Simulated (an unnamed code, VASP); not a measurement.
**Cross-check of LiFePO4 between VASP and the unnamed code**

Wanted: the spread between two codes on one cell, functional and k mesh. The structure shown is the end of the unnamed-code relaxation below.

Calculated with the unnamed code; plane waves, with VASP 6.6.1 beside it; electric field gradients at PBEsol, DFT+U and electric field gradients at r2SCAN.

**1. The structure**

The structure is orthorhombic, space group Pna2_1 (No. 33). The conventional cell has a = 10.330 Å, b = 6.861 Å, c = 5.129 Å, α = 90.00°, β = 90.00°, γ = 90.00°. Nearest to Fe lie 4 O at 2.01 to 2.04 Å. Nearest to P lie 4 O at 1.55 to 1.56 Å. Nearest to O lie 1 P at 1.55 Å and 1 Fe at 2.01 Å and 1 Li at 2.07 Å. Nearest to O lie 1 P at 1.56 Å and 1 Li at 2.01 Å and 1 Fe at 2.01 Å. Nearest to O lie 1 P at 1.55 Å and 1 Li at 1.99 Å and 1 Fe at 2.04 Å. Nearest to O lie 1 P at 1.56 Å and 1 Fe at 2.03 Å and 1 Li at 2.05 Å. Farther neighbours and most contacts between anions are not listed.

**2. The unnamed code: relaxation, PBEsol, DFT+U**

The unnamed code runs on its default PAW (the set named soft_2) files.

This run makes the geometry at which the two programs are then compared.

input.yaml

```yaml
crystal:
  lattice:
    - [10.330478, 0.0, 0.0]
    - [0.0, 6.860979, 0.0]
    - [0.0, 0.0, 5.128523]
  atoms:
    - { symbol: Fe, position: [0.161861, 0.498344, 0.745914], spin: 4.0 }
    - { symbol: Fe, position: [0.338139, 0.998344, 0.245914], spin: 4.0 }
    - { symbol: Fe, position: [0.661861, 0.001656, 0.745914], spin: 4.0 }
    - { symbol: Fe, position: [0.838139, 0.501656, 0.245914], spin: 4.0 }
    - { symbol: P, position: [0.097, 0.744647, 0.249632] }
    - { symbol: P, position: [0.403, 0.244647, 0.749632] }
    - { symbol: P, position: [0.597, 0.755353, 0.249632] }
    - { symbol: P, position: [0.903, 0.255353, 0.749632] }
    - { symbol: O, position: [0.051186, 0.256567, 0.699622] }
    - { symbol: O, position: [0.126801, 0.749352, 0.547687] }
    - { symbol: O, position: [0.154417, 0.930743, 0.122268] }
    - { symbol: O, position: [0.16267, 0.558515, 0.136531] }
    - { symbol: O, position: [0.33733, 0.058515, 0.636531] }
    - { symbol: O, position: [0.345583, 0.430743, 0.622268] }
    - { symbol: O, position: [0.373199, 0.249352, 0.047687] }
    - { symbol: O, position: [0.448814, 0.756567, 0.199622] }
    - { symbol: O, position: [0.551186, 0.243433, 0.699622] }
    - { symbol: O, position: [0.626801, 0.750648, 0.547687] }
    - { symbol: O, position: [0.654417, 0.569257, 0.122268] }
    - { symbol: O, position: [0.66267, 0.941485, 0.136531] }
    - { symbol: O, position: [0.83733, 0.441485, 0.636531] }
    - { symbol: O, position: [0.845583, 0.069257, 0.622268] }
    - { symbol: O, position: [0.873199, 0.250648, 0.047687] }
    - { symbol: O, position: [0.948814, 0.743433, 0.199622] }
    - { symbol: Li, position: [0.147522, 0.998587, 0.744403] }
    - { symbol: Li, position: [0.352478, 0.498587, 0.244403] }
    - { symbol: Li, position: [0.647522, 0.501413, 0.744403] }
    - { symbol: Li, position: [0.852478, 0.001413, 0.244403] }
magnetization:
  spin_polarized: true
kpoints:
  mp_grid: { grid: [2, 3, 4] }
scf:
  lower_state_search: "off"
  occupations: { method: fermi_dirac, width: 0.02 }
hamiltonian:
  xc: pbesol
  hubbard: [{ species: Fe, l: d, u_eff: 4 }]
output:
  efg:
    contact_densities: true
    quadrupole_moments_barn: { O: -0.02558, Li: -0.0401 }
  forces: true
  stress: true
relax:
  f_tol: 0.03
  max_steps: 40
```

Command:

```sh
$ dft run input.yaml --threads 8 --pin off --max-ram 16384MiB --backend cpu --events-out ev --progress --plain --runs-dir out
```

Numbers of over 12 decimals in the logs are rounded to 6 here.

What it wrote:

```text
Warning: output.stress: scf.convergence.dr2_threshold = 1e-7 eV (the SCF's general default) is looser than the 2.8e-9 eV advised for a printed stress (1e-10 eV for each atom of the cell: 28). What an SCF threshold leaves in a stress goes as its square root, and in the free energy as the threshold itself, and one threshold admits the most on a small cell: [figures from the program's tests cut] Every solve of this run  [...]
Fe: projections on atomic orbitals take those of the free atom [Ne] 3s2 3p6 3d6 4s2, of charge +0.00 (hamiltonian.pseudopotentials.projection_atoms); the dataset's partial waves leave at most 1.1e-6 of an orbital's norm unspanned inside its sphere
P: projections on atomic orbitals take those of the free atom [Ne] 3s2 3p3, of charge +0.00 (hamiltonian.pseudopotentials.projection_atoms); the dataset's partial waves leave at most 1.0e-7 of an orbital's norm unspanned inside its sphere
O: projections on atomic orbitals take those of the free atom [He] 2s2 2p4, of charge +0.00 (hamiltonian.pseudopotentials.projection_atoms); the dataset's partial waves leave at most 1.9e-8 of an orbital's norm unspanned inside its sphere
Li: projections on atomic orbitals take those of the free atom 1s2 2s1, of charge +0.00 (hamiltonian.pseudopotentials.projection_atoms); the dataset's partial waves leave at most 8.9e-11 of an orbital's norm unspanned inside its sphere
Engine: dft, x86_64-unknown-linux-gnu
Pseudopotentials: kind: paw
Pseudopotential: Fe, paw, valence charge 16, recommended cutoff 420 eV (normal), Fe.paw
Pseudopotential: P, paw, valence charge 5, recommended cutoff 420 eV (normal), P.paw
Pseudopotential: O, paw, valence charge 6, recommended cutoff 420 eV (normal), O.paw
Pseudopotential: Li, paw, valence charge 3, recommended cutoff 420 eV (normal), Li.paw
Functional definition: PBEsol
  exchange = pbesol_x
  correlation = pbesol_c
Crystal: 28 atoms, lattice volume = 363.495 Å³
Basis set: ecut = 420 eV, 7157 PW (Γ), exchange–correlation on 144×96×72 points (8 copies of the dense FFT grid, shifted against one another)
Bands: 132, of which v1, the nominal top of the filled ones, is band 96 counted from 1 (95 counted from 0)
Symmetry: 4 space group operations
Space group: Pna21 (ITA 33), of the structure as read, at distance tolerance 7.1e-5 Å
Magnetic group: BNS 33.144 (UNI 242), of the structure as read, at distance tolerance 7.1e-5 Å
k-points: 12 of 24 (time reversal used)
Non-local potential: Fe, projectors of the file, l = 0: 3, l = 1: 2, l = 2: 3, l = 3: 1
Non-local potential: P, projectors of the file, l = 0: 2, l = 1: 2, l = 2: 2
Non-local potential: O, projectors of the file, l = 0: 2, l = 1: 2, l = 2: 1
Non-local potential: Li, projectors of the file, l = 0: 3, l = 1: 2, l = 2: 1
PAW form: soft (Blöchl's): semilocal exchange-correlation on the pseudo side does not see the compensation charge
PAW frozen core: Fe, regenerated for the run's functional, and the local potential with it (the file was generated under x = pbe(κ = 0.804, μ = 0.219515), c = pbe(β = 0.066725))
PAW frozen core: P, regenerated for the run's functional, and the local potential with it (the file was generated under x = pbe(κ = 0.804, μ = 0.219515), c = pbe(β = 0.066725))
PAW frozen core: O, regenerated for the run's functional, and the local potential with it (the file was generated under x = pbe(κ = 0.804, μ = 0.219515), c = pbe(β = 0.066725))
PAW one-centre angular grid: Fe, 590 points (default); XC on 64 Gauss nodes
PAW one-centre angular grid: P, 110 points (default); XC on 64 Gauss nodes
PAW one-centre angular grid: O, 110 points (default); XC on 64 Gauss nodes
PAW one-centre angular grid: Li, 110 points (default); XC on 64 Gauss nodes
Initial density: superposition of atomic densities (chi_scale 0.1, normalization cell, long waves kept (reshape's long-wave potential 0.21 eV rms))
Starting moments: Σ|m| = 16 μB on 4 of 28 sites
Initial wavefunctions: pseudopotential atomic-orbital guess
[...]
atom  27  Li     0.00643903    -0.00002968     0.00060107
  atom  28  Li    -0.00643903    -0.00002968     0.00060107
  max |Σ_I F_I| component: 5.91e-5 eV/Å
--- Stress (GPa, compression-positive) ---
       -2.480454       0.000000       0.000000
        0.000000      -2.266522       0.000000
        0.000000       0.000000      -2.390644
  P = ⅓ Tr σ = -2.3792 GPa (-23.792 kbar)
--- PAW observables at the nuclei: V_zz in 10²¹ V/m², potentials from the cell's mean, atoms counted from 1 ---
  atom   1  Fe V_zz =   +19.001144   η = 0.1061   by run symmetry: allowed
            electrostatic potential = -3199.136236 V   contact ρ = 100330.928776 e/Å³   contact ρ_s (e/Å³): all electrons -3.610837, valence +5.185914
  atom   2  Fe V_zz =   +19.001144   η = 0.1061   by run symmetry: allowed
            electrostatic potential = -3199.136236 V   contact ρ = 100330.928776 e/Å³   contact ρ_s (e/Å³): all electrons -3.610837, valence +5.185914
  atom   3  Fe V_zz =   +19.001144   η = 0.1061   by run symmetry: allowed
            electrostatic potential = -3199.136236 V   contact ρ = 100330.928776 e/Å³   contact ρ_s (e/Å³): all electrons -3.610837, valence +5.185914
  atom   4  Fe V_zz =   +19.001144   η = 0.1061   by run symmetry: allowed
[...]
electrostatic potential = -618.871314 V   contact ρ = 2142.271915 e/Å³   contact ρ_s (e/Å³): all electrons +0.298364, valence +0.357491
  atom  11  O  V_zz =    +8.477432   η = 0.5324   by run symmetry: allowed   C_q = -5.2435 MHz
            electrostatic potential = -618.953176 V   contact ρ = 2142.448359 e/Å³   contact ρ_s (e/Å³): all electrons +0.338919, valence +0.392315
  atom  12  O  V_zz =    +8.284861   η = 0.3790   by run symmetry: allowed   C_q = -5.1244 MHz
            electrostatic potential = -618.914855 V   contact ρ = 2142.529156 e/Å³   contact ρ_s (e/Å³): all electrons +0.320117, valence +0.375071
  atom  13  O  V_zz =    +8.284861   η = 0.3790   by run symmetry: allowed   C_q = -5.1244 MHz
            electrostatic potential = -618.914855 V   contact ρ = 2142.529156 e/Å³   contact ρ_s (e/Å³): all electrons +0.320117, valence +0.375071
  atom  14  O  V_zz =    +8.477432   η = 0.5324   by run symmetry: allowed   C_q = -5.2435 MHz
            electrostatic potential = -618.953176 V   contact ρ = 2142.448359 e/Å³   contact ρ_s (e/Å³): all electrons +0.338919, valence +0.392315
  atom  15  O  V_zz =    +8.545671   η = 0.4793   by run symmetry: allowed   C_q = -5.2857 MHz
            electrostatic potential = -618.871314 V   contact ρ = 2142.271915 e/Å³   contact ρ_s (e/Å³): all electrons +0.298364, valence +0.357491
  atom  16  O  V_zz =    +8.718054   η = 0.5230   by run symmetry: allowed   C_q = -5.3923 MHz
            electrostatic potential = -618.833342 V   contact ρ = 2142.311955 e/Å³   contact ρ_s (e/Å³): all electrons +0.285769, valence +0.340368
  atom  17  O  V_zz =    +8.718054   η = 0.5230   by run symmetry: allowed   C_q = -5.3923 MHz
            electrostatic potential = -618.833342 V   contact ρ = 2142.311955 e/Å³   contact ρ_s (e/Å³): all electrons +0.285769, valence +0.340368
  atom  18  O  V_zz =    +8.545671   η = 0.4793   by run symmetry: allowed   C_q = -5.2857 MHz
            electrostatic potential = -618.871314 V   contact ρ = 2142.271915 e/Å³   contact ρ_s (e/Å³): all electrons +0.298364, valence +0.357491
  atom  19  O  V_zz =    +8.477432   η = 0.5324   by run symmetry: allowed   C_q = -5.2435 MHz
            electrostatic potential = -618.953176 V   contact ρ = 2142.448359 e/Å³   contact ρ_s (e/Å³): all electrons +0.338919, valence +0.392315
  atom  20  O  V_zz =    +8.284861   η = 0.3790   by run symmetry: allowed   C_q = -5.1244 MHz
            electrostatic potential = -618.914855 V   contact ρ = 2142.529156 e/Å³   contact ρ_s (e/Å³): all electrons +0.320117, valence +0.375071
  atom  21  O  V_zz =    +8.284861   η = 0.3790   by run symmetry: allowed   C_q = -5.1244 MHz
            electrostatic potential = -618.914855 V   contact ρ = 2142.529156 e/Å³   contact ρ_s (e/Å³): all electrons +0.320117, valence +0.375071
  atom  22  O  V_zz =    +8.477432   η = 0.5324   by run symmetry: allowed   C_q = -5.2435 MHz
            electrostatic potential = -618.953176 V   contact ρ = 2142.448359 e/Å³   contact ρ_s (e/Å³): all electrons +0.338919, valence +0.392315
  atom  23  O  V_zz =    +8.545671   η = 0.4793   by run symmetry: allowed   C_q = -5.2857 MHz
            electrostatic potential = -618.871314 V   contact ρ = 2142.271915 e/Å³   contact ρ_s (e/Å³): all electrons +0.298364, valence +0.357491
  atom  24  O  V_zz =    +8.718054   η = 0.5230   by run symmetry: allowed   C_q = -5.3923 MHz
            electrostatic potential = -618.833342 V   contact ρ = 2142.311955 e/Å³   contact ρ_s (e/Å³): all electrons +0.285769, valence +0.340368
  atom  25  Li V_zz =    +0.077321   η = 0.8738   by run symmetry: allowed   C_q = -0.0750 MHz
            electrostatic potential = -167.314027 V   contact ρ = 92.946176 e/Å³   contact ρ_s (e/Å³): all electrons +0.003384, valence +0.003328
  atom  26  Li V_zz =    +0.077321   η = 0.8738   by run symmetry: allowed   C_q = -0.0750 MHz
            electrostatic potential = -167.314027 V   contact ρ = 92.946176 e/Å³   contact ρ_s (e/Å³): all electrons +0.003384, valence +0.003328
  atom  27  Li V_zz =    +0.077321   η = 0.8738   by run symmetry: allowed   C_q = -0.0750 MHz
            electrostatic potential = -167.314027 V   contact ρ = 92.946176 e/Å³   contact ρ_s (e/Å³): all electrons +0.003384, valence +0.003328
  atom  28  Li V_zz =    +0.077321   η = 0.8738   by run symmetry: allowed   C_q = -0.0750 MHz
            electrostatic potential = -167.314027 V   contact ρ = 92.946176 e/Å³   contact ρ_s (e/Å³): all electrons +0.003384, valence +0.003328
Occupation matrices written to <dir>
--- Relaxed structure (5 steps of the walk, 4 accepted, 0 SCFs on fresh bases) ---
  F+E_penalty+E_count = -30551.66815347 eV   max|allowed force component| = 6.439e-3 eV/Å
  atoms:
    - { symbol: Fe, position: [0.157833, 0.496154, 0.744577] }
    - { symbol: Fe, position: [0.342167, 0.996154, 0.244577] }
    - { symbol: Fe, position: [0.657833, 0.00384612, 0.744577] }
    - { symbol: Fe, position: [0.842167, 0.503846, 0.244577] }
    - { symbol: P, position: [0.099536, 0.745322, 0.249727] }
    - { symbol: P, position: [0.400464, 0.245322, 0.749727] }
    - { symbol: P, position: [0.599536, 0.754678, 0.249727] }
    - { symbol: P, position: [0.900464, 0.254678, 0.749727] }
    - { symbol: O, position: [0.049281, 0.253816, 0.706709] }
    - { symbol: O, position: [0.132108, 0.746626, 0.546472] }
    - { symbol: O, position: [0.158801, 0.930123, 0.123129] }
    - { symbol: O, position: [0.161962, 0.559167, 0.130544] }
    - { symbol: O, position: [0.338038, 0.059167, 0.630544] }
    - { symbol: O, position: [0.341199, 0.430123, 0.623129] }
    - { symbol: O, position: [0.367892, 0.246626, 0.046472] }
    - { symbol: O, position: [0.450719, 0.753816, 0.206709] }
    - { symbol: O, position: [0.549281, 0.246184, 0.706709] }
    - { symbol: O, position: [0.632108, 0.753374, 0.546472] }
    - { symbol: O, position: [0.658801, 0.569877, 0.123129] }
    - { symbol: O, position: [0.661962, 0.940833, 0.130544] }
    - { symbol: O, position: [0.838038, 0.440833, 0.630544] }
    - { symbol: O, position: [0.841199, 0.069877, 0.623129] }
    - { symbol: O, position: [0.867892, 0.253374, 0.046472] }
    - { symbol: O, position: [0.950719, 0.746184, 0.206709] }
    - { symbol: Li, position: [0.152606, 0.996983, 0.744899] }
    - { symbol: Li, position: [0.347394, 0.496983, 0.244899] }
    - { symbol: Li, position: [0.652606, 0.503017, 0.744899] }
    - { symbol: Li, position: [0.847394, 0.00301698, 0.244899] }
```

Wall time 82 s (8 threads of Intel Xeon Platinum 8488C (Sapphire Rapids), shared host); peak memory 2.6 GiB.

(Part 1 of 4 ends here.)

[Lines on the potential files, build, host, timing and source positions are cut from VASP's logs without a mark.]

[Logs are printed without paths, hosts, clocks, repeated set-up lines and the standing remarks that a program may print on its own settings, such as how far it seeks lower states.]

[Hosts, paths, dates, database ids (printed as entryN), source tags and the programs' standing remarks are cut or masked in the printed files.]
